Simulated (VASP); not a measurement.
# CuO (Tenorite) (Cc) in VASP: further runs, part 2 of 3

VASP 6.6.1.

## (5) Relaxation of cell and atoms, PBE

INCAR

```
SYSTEM = CuO
ALGO     = Normal         ! electronic algorithm
EDIFF    = 1E-6           ! SCF threshold, eV
EDIFFG   = -0.01          ! ionic threshold
ENCUT    = 580            ! plane-wave cutoff, eV
GGA      = PE             ! functional
IBRION   = 2              ! ionic algorithm
ISIF     = 3              ! what is computed and relaxed
ISMEAR   = -1             ! smearing method
LASPH    = .TRUE.         ! aspherical terms in the spheres
LCHARG   = .FALSE.        ! write CHGCAR
LREAL    = .FALSE.        ! projectors in reciprocal space
LWAVE    = .FALSE.        ! write WAVECAR
NELM     = 100            ! most SCF steps
NSW      = 60             ! ionic steps
PREC     = Accurate       ! precision mode
SIGMA    = 0.05           ! smearing width, eV
```

KPOINTS

```
k-points
0
G
  10 10 5
  0 0 0
```

POSCAR

```
CuO
1.0
    2.3446500000     -1.7134000000      0.0000000000
    2.3446500000      1.7134000000      0.0000000000
   -0.8605543552      0.0000000000      5.0594363927
Cu O
2 2
Direct
    0.4968000000      0.0032000000      0.5000000000
    0.0032000000      0.4968000000      0.0000000000
    0.4056000000      0.5714000000      0.7537000000
    0.5714000000      0.4056000000      0.2537000000
```

Potentials or basis: VASP PAW PBE potentials, release 64 (Cu, O).

Run with:

```bash
$ cat potpaw_PBE.64/Cu/POTCAR potpaw_PBE.64/O/POTCAR > POTCAR
$ mpirun -np 1 vasp_std > vasp.out
```

OUTCAR:

```text
SYSTEM = CuO
   EDIFF = 1E-6
   EDIFFG = -0.01
   ENCUT = 580
   GGA = PE
   IBRION = 2
   ISIF = 3
   ISMEAR = -1
   LASPH = .TRUE.
   LREAL = .FALSE.
   NELM = 100
   NSW = 60
   PREC = Accurate

 ion  position               nearest neighbor table
   1  0.497  0.003  0.500-   4 1.91   3 1.93   4 1.98   3 2.02
   2  0.003  0.497  0.000-   3 1.91   4 1.93   3 1.98   4 2.02
   3  0.406  0.571  0.754-   2 1.91   1 1.93   2 1.98   1 2.02
   4  0.571  0.406  0.254-   1 1.91   2 1.93   1 1.98   2 2.02

  LATTYP: Found a base centered monoclinic cell.
 ALAT       =     4.6893000000
 B/A-ratio  =     0.7307700510
 C/A-ratio  =     1.0944277397
 COS(beta)  =    -0.1676807457

  Lattice vectors:

 A1 = (   2.3446500000,  -1.7134000000,   0.0000000000)
 A2 = (   2.3446500000,   1.7134000000,   0.0000000000)
 A3 = (  -0.8605543552,   0.0000000000,   5.0594363927)

Analysis of symmetry for initial positions (statically):
=====================================================================
 Subroutine PRICEL returns:
 Original cell was already a primitive cell.

 Routine SETGRP: Setting up the symmetry group for a
 base centered monoclinic supercell.

 Subroutine GETGRP returns: Found  2 space group operations
 (whereof  1 operations were pure point group operations)
 out of a pool of  4 trial point group operations.

The static configuration has the point symmetry C_1 .
 The point group associated with its full space group is C_1h.

Analysis of symmetry for dynamics (positions and initial velocities):
=====================================================================
 Subroutine PRICEL returns:
 Original cell was already a primitive cell.

 Routine SETGRP: Setting up the symmetry group for a
 base centered monoclinic supercell.

 Subroutine GETGRP returns: Found  2 space group operations
 (whereof  1 operations were pure point group operations)
 out of a pool of  4 trial point group operations.

The dynamic configuration has the point symmetry C_1 .
 The point group associated with its full space group is C_1h.

 Subroutine INISYM returns: Found  2 space group operations
 (whereof  1 operations are pure point group operations),
 and found     1 'primitive' translations

----------------------------------------------------------------------------------------

                                     Primitive cell

  volume of cell :      40.6508

  direct lattice vectors                    reciprocal lattice vectors
     2.344650000 -1.713400000  0.000000000     0.213251445 -0.291817439  0.036271720
     2.344650000  1.713400000  0.000000000     0.213251445  0.291817439  0.036271720
    -0.860554355  0.000000000  5.059436393     0.000000000  0.000000000  0.197650474

  length of vectors
     2.903984019  2.903984019  5.132100000     0.363248171  0.363248171  0.197650474

  position of ions in fractional coordinates (direct lattice)
     0.496800000  0.003200000  0.500000000
     0.003200000  0.496800000  0.000000000
     0.405600000  0.571400000  0.753700000
     0.571400000  0.405600000  0.253700000

  ion indices of the primitive-cell ions
[... 69 lines left out ...]
   ISTART =      0    job   : 0-new  1-cont  2-samecut
   ICHARG =      2    charge: 1-file 2-atom 10-const
   ISPIN  =      1    spin polarized calculation?
   LNONCOLLINEAR =      F non collinear calculations
   LSORBIT =      F    spin-orbit coupling
   LASPH  =      T    aspherical Exc in radial PAW
   ENCUT  =  580.0 eV  42.63 Ry    6.53 a.u.   5.70  5.70 10.08*2*pi/ulx,y,z
   NELM   =    100;   NELMIN=  2; NELMDL= -5     # of ELM steps
   EDIFF  = 0.1E-05   stopping-criterion for ELM
   LREAL  =      F    real-space projection
   EDIFFG = -.1E-01   stopping-criterion for IOM
   NSW    =     60    number of steps for IOM
   IBRION =      2    ionic relax: 0-MD 1-quasi-New 2-CG
   NFREE  =      1    steps in history (QN), initial steepest desc. (CG)
   ISIF   =      3    stress and relaxation
   ISYM   =      2    0-nonsym 1-usesym 2-fastsym
   POTIM  = 0.5000    time-step for ionic-motion
   TEBEG  =    0.0;   TEEND  =   0.0 temperature during run
   PSTRESS=    0.0 pullay stress
   NELECT =      34.0000    total number of electrons
   NUPDOWN=      -1.0000    fix difference up-down
   EMIN   =  10.00;   EMAX   =-10.00  energy-range for DOS
   EFERMI =   0.00;   METHOD = LEGACY
   ISMEAR =    -1;   SIGMA  =   0.05  broadening in eV -4-tet -1-fermi 0-gaus
   EFERMI_NEDOS =   21; number of points for ismear=-14 and -15
   IALGO  =     38    algorithm
   IMIX   =      4    mixing-type and parameters
     AMIX     =   0.40;   BMIX     =  1.00
     AMIX_MAG =   1.60;   BMIX_MAG =  1.00
  volume/ion in A,a.u.               =      10.16        68.58
  Fermi-wavevector in a.u.,A,eV,Ry     =   1.542451  2.914811 32.370388  2.379156
  Thomas-Fermi vector in A             =   2.648254
   LORBIT       =      0    0 simple, 1 ext, 2 COOP (PROOUT), +10 PAW based schemes
   GGA     = PE    functional components
   LHFCALC =     F    Hartree Fock is set to
   AEXX    =    0.0000 exact exchange contribution
   IVDW    =     0    specifies the selected vdW correction
   LEPSILON=     F    determine dielectric tensor
   LRPA    =     F    only Hartree local field effects (RPA)
 conjugate gradient relaxation of ions
 non-spin polarized calculation
  energy-cutoff  :      580.00
  volume of cell :       40.65
 maximum number of plane-waves:      1302
   NGX = 11   NGY = 11   NGZ = 21

--------------------------------------- Ionic step        1  -------------------------------------------

 number of electron      33.9999999 magnetization

 Free energy of the ion-electron system (eV)
  ---------------------------------------------------
  ext. energy  EPLUGINS =         0.00000000
  ---------------------------------------------------
  free energy    TOTEN  =       -19.49195384 eV

  energy without entropy =      -19.47277845  energy(sigma->0) =      -19.48236615

------------------------ aborting loop because EDIFF is reached ----------------------------------------

  FORCE on cell =-STRESS in cart. coord.  units (eV):
  Direction    XX          YY          ZZ          XY          YZ          ZX
  --------------------------------------------------------------------------------------
  -------------------------------------------------------------------------------------
  Total        1.5959177      1.7628684      1.4823839      0.0000000      0.0000000     -0.4623670
  in kB       62.9002199     69.4802800     58.4254888      0.0000000      0.0000000    -18.2233603
  external PRESSURE =      63.6019962 kB  Pullay stress =       0.0000000 kB
[... 95 lines left out ...]
  FREE ENERGIE OF THE ION-ELECTRON SYSTEM (eV)
  ---------------------------------------------------
  free  energy   TOTEN  =       -19.5658146843 eV

  energy  without entropy=      -19.5462289084  energy(sigma->0) =      -19.55602180

[... ionic steps 4 to 25 ...]

--------------------------------------- Ionic step       26  -------------------------------------------

 number of electron      33.9999997 magnetization

------------------------ aborting loop because EDIFF is reached ----------------------------------------
[... 71 lines left out ...]
--------------------------------------- Ionic step       28  -------------------------------------------

 number of electron      33.9999995 magnetization

 Free energy of the ion-electron system (eV)
  ---------------------------------------------------
  ext. energy  EPLUGINS =         0.00000000
  ---------------------------------------------------
  free energy    TOTEN  =       -19.72193433 eV

  energy without entropy =      -19.70101372  energy(sigma->0) =      -19.71147403

 E-fermi :   4.7471     XC(G=0): -11.2694

 val. band max:        4.7333708663   @ k =  -0.3000   0.5000   0.4000
 cond. band min:       4.7595515264   @ k =   0.3000   0.1000   0.0000
 fundamental gap:      0.0261806601
 Fermi energy:         4.7470678477

 k-point     1 :       0.0000    0.0000    0.0000
  band No.  band energies     occupation
      1     -14.9254      2.00000
      2     -13.6497      2.00000
      3      -3.2176      2.00000
      4      -0.6310      2.00000
      5      -0.4959      2.00000
      6       1.1106      2.00000
[... 565 lines left out ...]
     20      10.4122      0.00000
     21      13.7603      0.00000

 [... further k-points ...]

------------------------ aborting loop because EDIFF is reached ----------------------------------------

  FORCE on cell =-STRESS in cart. coord.  units (eV):
  Direction    XX          YY          ZZ          XY          YZ          ZX
  --------------------------------------------------------------------------------------
  -------------------------------------------------------------------------------------
  Total        0.0103448     -0.0036899     -0.0073477      0.0000000      0.0000000     -0.0183283
  in kB        0.3706053     -0.1321910     -0.2632335      0.0000000      0.0000000     -0.6566180
  external PRESSURE =      -0.0082730 kB  Pullay stress =       0.0000000 kB
[... 19 lines left out ...]
  FREE ENERGIE OF THE ION-ELECTRON SYSTEM (eV)
  ---------------------------------------------------
  free  energy   TOTEN  =       -19.7219343308 eV

  energy  without entropy=      -19.7010137212  energy(sigma->0) =      -19.71147403

 reached required accuracy - stopping structural energy minimisation
```

Run time: 12 min. Hardware: 1 thread of Intel Xeon 6975P-C (Granite Rapids), shared host; peak memory 0.27 GiB.

What came out:

| Quantity | Value |
| --- | --- |
| Free energy | -19.7219 eV |
| Relaxed volume | 11.18 Å³/atom |
| Relaxed cell | a = 2.945 Å, b = 2.945 Å, c = 5.169 Å, α = 90.12°, β = 90.12°, γ = 86.21° |
| Space group after relaxing (to 0.05 Å) | Cccm (No. 66) |
| Energy gained by relaxing | 57.5 meV/atom |
| Ionic steps | 28 |
| Pressure after relaxing | 0.0 GPa |
| Largest force after relaxing | 0.005 eV/Å |
| Band gap on the k mesh | none (metal or under the smearing width) |

Forces on the atoms (eV/Å):
```
Cu  -0.001 -0.002  0.001
Cu  -0.001  0.002  0.001
O    0.001 -0.005 -0.001
O    0.001  0.005 -0.001
```

Stress tensor (GPa, compression positive):
```
 0.04  0.00 -0.07
 0.00 -0.01  0.00
-0.07  0.00 -0.03
```

The path:
| step | energy change (eV) | largest force (eV/Å) | pressure (GPa) | volume (Å³) |
| --- | --- | --- | --- | --- |
| 1 | 0.0000 | 0.7889 | 6.36 | 40.65 |
| 2 | -0.0656 | 0.3320 | -3.56 | 43.07 |
| 3 | -0.0739 | 0.3072 | -1.40 | 42.41 |
| 4 | -0.0905 | 0.2237 | 0.51 | 42.16 |
| 5 | -0.0941 | 0.2325 | 1.92 | 41.97 |
| 6 | -0.1074 | 0.2055 | 1.47 | 42.29 |
| 7 | -0.1369 | 0.1260 | 0.40 | 43.21 |
| 8 | -0.1433 | 0.1672 | -1.45 | 44.97 |
| 9 | -0.1496 | 0.0997 | -0.56 | 44.19 |
| 10 | -0.1718 | 0.0379 | -0.74 | 44.42 |
| 11 | -0.2019 | 0.2042 | -0.91 | 44.86 |
| 12 | -0.1750 | 0.6520 | -1.72 | 45.36 |
| 13 | -0.2077 | 0.2823 | -1.00 | 45.02 |
| 14 | -0.2225 | 0.1007 | 0.41 | 44.56 |
| 15 | -0.2225 | 0.0954 | 0.34 | 44.57 |
| 16 | -0.2245 | 0.0655 | -0.29 | 44.71 |
| 17 | -0.2246 | 0.0583 | -0.40 | 44.74 |
| 18 | -0.2257 | 0.0400 | 0.34 | 44.54 |
| 19 | -0.2257 | 0.0404 | 0.33 | 44.53 |
| 20 | -0.2271 | 0.0321 | 0.27 | 44.59 |
| 21 | -0.2292 | 0.0424 | -0.16 | 44.78 |
| 22 | -0.2293 | 0.0509 | -0.17 | 44.82 |
| 23 | -0.2297 | 0.0408 | 0.25 | 44.68 |
| 24 | -0.2298 | 0.0282 | 0.16 | 44.72 |
| 25 | -0.2299 | 0.0151 | -0.37 | 44.80 |
| 26 | -0.2299 | 0.0161 | -0.18 | 44.77 |
| 27 | -0.2298 | 0.0309 | 0.34 | 44.63 |
| 28 | -0.2300 | 0.0049 | 0.00 | 44.72 |

Final structure:
```yaml
crystal:
  lattice:
    - [2.14346, -2.01216, 0.16797]
    - [2.14346, 2.01216, 0.16797]
    - [-0.41825, 0.00000, 5.15179]
  atoms:
    - { symbol: Cu, position: [0.49419, 0.99431, 0.50185] }
    - { symbol: Cu, position: [0.99431, 0.49419, 0.00185] }
    - { symbol: O, position: [0.49328, 0.49522, 0.75185] }
    - { symbol: O, position: [0.49522, 0.49328, 0.25185] }
```

Caveat: the volume moved by +10 % from the deposited cell, more than functionals usually miss; the run has no spin polarisation; semilocal functionals often make such compounds metallic where correlation or magnetic order opens a gap, which also shifts bond lengths. PBE usually gives volumes a little too large and moduli too small.

(Part 2 of 3 ends here.)
